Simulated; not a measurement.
A 6-atom cell of ZrNBr started from a crystallographic database at its r2SCAN+rVV10 geometry, run in a PAW code at 3 levels of theory. Calculated for a static, non-magnetic cell.

The r2SCAN input:
```yaml
crystal:
  lattice:
    - [3.6115951828, 0.0, 0.0]
    - [0.0, 4.1034176047, 0.0]
    - [0.0, 0.0, 8.6984965279]
  atoms:
    - { symbol: Zr, position: [0.0, 0.5, 0.1017169102] }
    - { symbol: Zr, position: [0.5, 0.0, 0.8982830898] }
    - { symbol: Br, position: [0.5, 0.5, 0.3414734142] }
    - { symbol: Br, position: [0.0, 0.0, 0.6585265858] }
    - { symbol: "N", position: [0.5, 0.5, 0.9680176688] }
    - { symbol: "N", position: [0.0, 0.0, 0.0319823312] }
kpoints:
  mp_grid: { grid: [8, 6, 4] }
  band_path:
    path:
      - [0.0, 0.0, 0.0]
      - [0.5, 0.0, 0.0]
      - [0.5, 0.5, 0.0]
      - [0.0, 0.5, 0.0]
      - [0.0, 0.0, 0.5]
      - [0.5, 0.0, 0.5]
      - [0.5, 0.5, 0.5]
      - [0.0, 0.5, 0.5]
    npoints: 1
hamiltonian:
  xc: r2scan
scf:
  occupations: { method: fixed }
  n_extra_bands: 5
output:
  forces: true
  stress: true
  eigenvalues: true
```

Main results, then, where recorded, the levels near the gap in eV from the Fermi energy (columns number the bands from 0), one row a point of the path (Γ, X, S, Y, Z, U, R, T):
```
Crystal: 6 atoms, lattice volume = 128.911 Å³
Symmetry: 8 space group operations
Space group: Pmmn (ITA 59)
```
```
Basis set: ecut = 500 eV, 3281 PW (Γ)
Bands: 29, of which v1, the nominal top of the filled ones, is band 24 counted from 1 (23 counted from 0)
k-points: 60 of 192
Free energy (F): -14756.715479 eV
Fermi energy:    6.183472 eV
--- Forces (eV/Å), atoms counted from 1 ---
  atom   1  Zr      0.00000      0.00000    -0.00531
  atom   2  Zr      0.00000      0.00000      0.00531
  atom   3  Br      0.00000      0.00000    -0.01173
  atom   4  Br      0.00000      0.00000      0.01173
  atom   5  N       0.00000      0.00000      0.01507
  atom   6  N       0.00000      0.00000    -0.01507
--- Stress (GPa, compression-positive) ---
        0.825524       0.000000       0.000000
        0.000000       0.896500       0.000000
        0.000000       0.000000       0.858362
  P = ⅓ Tr σ = 0.8601 GPa (8.601 kbar)
```
```tsv
band_21	band_22	band_23	band_24	band_25	band_26
-1.308	-0.503	0.000	2.216	3.642	3.786
-1.076	-1.054	-1.054	3.882	3.882	4.142
-1.840	-1.491	-1.491	3.492	3.492	3.511
-1.843	-1.102	-1.102	3.241	3.241	4.430
-1.068	-0.679	-0.047	2.216	3.625	3.793
-1.070	-1.053	-1.053	3.735	3.735	4.117
-1.632	-1.525	-1.525	3.477	3.477	3.602
-1.210	-1.098	-1.098	3.274	3.274	4.170
```

With r2SCAN the gap is 2.22 eV and direct, at Γ. The lowest empty level at Z lies only 0 meV higher, so the place of the conduction bottom isn't settled.

**Question.** In the first input these blocks are replaced (the band path and keys that only write files left aside):
```yaml
crystal:
  # lattice and atoms as above
  host: atoms
kpoints:
  mp_grid: { grid: [4, 4, 2] }
hamiltonian:
  xc:
    exchange: pbe
    correlation: pbe
    exx: { coeff: inverse_dielectric }
```
What comes out?

**Answer.**
```
ε∞ on k-mesh 4×4×2 of a primitive cell: xx 6.9110, yy 6.1331, zz 4.2067; 3/Tr ε∞, of that cell with its empty space = 0.17390439211926437
Basis set: ecut = 420 eV, 2477 PW (Γ)
Bands: 29, of which v1, the nominal top of the filled ones, is band 24 counted from 1 (23 counted from 0)
k-points: 18 of 32
Exchange kernel: α = 0.1739, full range, Wigner–Seitz truncation, v(0) = 8789.4398 eV·Å³, q-mesh 4×4×2
hybrid outer 1: dexx = +1.380e-2 eV, tail = 1.18e-5 eV
hybrid outer 2: dexx = +2.572e-7 eV, tail = 3.30e-9 eV, Δε = 4.01e-4 eV, ΔF = 2.92e-3 eV/Å
Free energy (F): -14717.357302 eV
Fermi energy:    5.733802 eV
--- Forces (eV/Å), atoms counted from 1 ---
  atom   1  Zr      0.00000      0.00000    -0.15645
  atom   2  Zr      0.00000      0.00000      0.15645
  atom   3  Br      0.00000      0.00000    -0.07222
  atom   4  Br      0.00000      0.00000      0.07222
  atom   5  N       0.00000      0.00000      0.04660
  atom   6  N       0.00000      0.00000    -0.04660
--- Stress (GPa, compression-positive) ---
        0.380261       0.000000       0.000000
        0.000000       0.611798       0.000000
        0.000000       0.000000       0.655115
  P = ⅓ Tr σ = 0.5491 GPa (5.491 kbar)
```
```tsv
band_21	band_22	band_23	band_24	band_25	band_26
-1.325	-0.475	0.000	3.032	4.533	4.623
-1.119	-1.101	-1.101	4.809	4.809	5.080
-1.909	-1.561	-1.561	4.400	4.400	4.428
-1.906	-1.106	-1.106	4.132	4.132	5.332
-1.075	-0.661	-0.047	3.032	4.523	4.609
-1.114	-1.095	-1.095	4.642	4.642	5.055
-1.691	-1.600	-1.600	4.392	4.392	4.523
-1.233	-1.102	-1.102	4.174	4.174	5.027
```
With DDH-PBE0 the gap is 3.03 eV and direct, at Γ. The lowest empty level at Z lies only 0 meV higher, so the place of the conduction bottom isn't settled. With the atoms held, the mean pressure is +0.5 GPa (compression positive). The stress of a hybrid is loosely converged here.

Hartree-Fock. Against the first input these blocks differ (the band path and keys that only write files left aside):
```yaml
kpoints:
  mp_grid: { grid: [4, 4, 2] }
hamiltonian:
  xc: hf
```

```
Basis set: ecut = 420 eV, 2477 PW (Γ)
Bands: 29, of which v1, the nominal top of the filled ones, is band 24 counted from 1 (23 counted from 0)
k-points: 18 of 32
Exchange kernel: α = 1.0000, full range, Wigner–Seitz truncation, v(0) = 8789.4398 eV·Å³, q-mesh 4×4×2
hybrid outer 1: dexx = +2.098e0 eV, tail = 8.82e-3 eV
hybrid outer 2: dexx = +6.574e-4 eV, tail = 4.26e-5 eV, Δε = 2.35e-2 eV, ΔF = 7.35e-2 eV/Å
hybrid outer 3: dexx = +7.500e-6 eV, tail = 3.42e-7 eV, Δε = 1.80e-3 eV, ΔF = 4.26e-3 eV/Å
hybrid outer 4: dexx = +2.171e-8 eV, tail = 1.51e-8 eV, Δε = 1.01e-4 eV, ΔF = 2.62e-4 eV/Å
Free energy (F): -14528.540585 eV
Fermi energy:    3.235384 eV
--- Forces (eV/Å), atoms counted from 1 ---
  atom   1  Zr      0.00000      0.00000    -0.00558
  atom   2  Zr      0.00000      0.00000      0.00558
  atom   3  Br      0.00000      0.00000      0.22941
  atom   4  Br      0.00000      0.00000    -0.22941
  atom   5  N       0.00000      0.00000    -0.01565
  atom   6  N       0.00000      0.00000      0.01565
--- Stress (GPa, compression-positive) ---
        5.911152       0.000000       0.000000
        0.000000       4.373620       0.000000
        0.000000       0.000000       5.039580
  P = ⅓ Tr σ = 5.1081 GPa (51.081 kbar)
```
```tsv
band_21	band_22	band_23	band_24	band_25	band_26
-1.578	-0.491	0.000	10.146	11.277	11.710
-1.368	-1.314	-1.314	11.952	11.952	12.393
-2.324	-1.805	-1.805	11.172	11.172	11.557
-2.145	-1.236	-1.236	11.192	11.192	12.340
-1.266	-0.710	-0.034	10.147	11.358	11.695
-1.340	-1.312	-1.312	11.753	11.753	12.390
-2.074	-1.854	-1.854	11.214	11.214	11.684
-1.364	-1.233	-1.233	11.251	11.251	11.921
```

The Hartree-Fock gap is direct at Γ: 10.15 eV. The lowest empty level at Z lies only 1 meV higher, so the place of the conduction bottom isn't settled. The mean pressure at these positions is +5.1 GPa, compression counted positive. (The program warns that its thresholds are loose for a hybrid's stress.)

Small level splittings and stresses of the hybrids carry the error of their coarser meshes.

Totals of different functionals can't be compared.

Spin-orbit coupling is left out.

Time and hardware: 7 timed runs behind this (inputs of 6 atoms) needed 9.2 to 63 s of wall time each (median 37 s), on 2 threads of AMD EPYC 7R13 (Zen 3), plus one NVIDIA H100 GPU for 3 of the runs. Of these: PBE band structure, 9.2 s on 2 threads; r2SCAN single point, 12 s on 2 threads; r2SCAN+rVV10 relaxation, 63 s on 2 threads. Launch command of the longest: `dft run input.yaml --threads 2 --pin off --max-ram 20275MiB --backend cpu --events-out ev --progress --plain --runs-dir out`. Each time covers all that its run computed. The machines were shared with other jobs. The program was a development build.
